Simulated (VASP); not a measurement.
# ScAs: single point with LDA

The system is ScAs.

```
Sc As
1.0
     0.00000    2.67693    2.67693
     2.67693    0.00000    2.67693
     2.67693    2.67693    0.00000
Sc As
1 1
Direct
  0.00000 0.00000 0.00000
  0.50000 0.50000 0.50000
```

The cell isn't the ideal one: cell and atoms relaxed tightly for response.

* Program: VASP 6.6.1
* Task: single point
* Functional: LDA
* Potentials or basis: VASP PAW LDA potentials, release 64 (Sc_sv, As)
* Cutoff: 520 eV
* k mesh: 14 × 14 × 14
* Occupations: fermi-dirac, width 0.15 eV
* Spin: no spin polarisation

* Pressure: 0.5 GPa
* Band gap on the k mesh: none (metal or under the smearing width)

Levels at points of the mesh, in eV from the Fermi level:
| k point | band 4 | band 5 | band 6 | band 7 | band 8 | band 9 | band 10 | band 11 | band 12 | band 13 |
| --- | --- | --- | --- | --- | --- | --- | --- | --- | --- | --- |
| (0.00, 0.00, 0.00) | -27.64 | -11.86 | 0.99 | 0.99 | 0.99 | 1.13 | 1.13 | 1.13 | 1.54 | 1.54 |
| (0.50, 0.00, 0.00) | -27.65 | -9.99 | -5.03 | -2.01 | -2.01 | 2.67 | 2.67 | 3.16 | 4.38 | 6.68 |
| (0.50, 0.50, 0.00) | -27.68 | -10.21 | -3.74 | -0.84 | -0.84 | -0.68 | 2.27 | 3.12 | 3.12 | 3.79 |

It took 38 s on 1 thread of Intel(R) Xeon(R) Platinum 8488C (Sapphire Rapids), with other jobs on the host, peak memory 0.18 GiB.
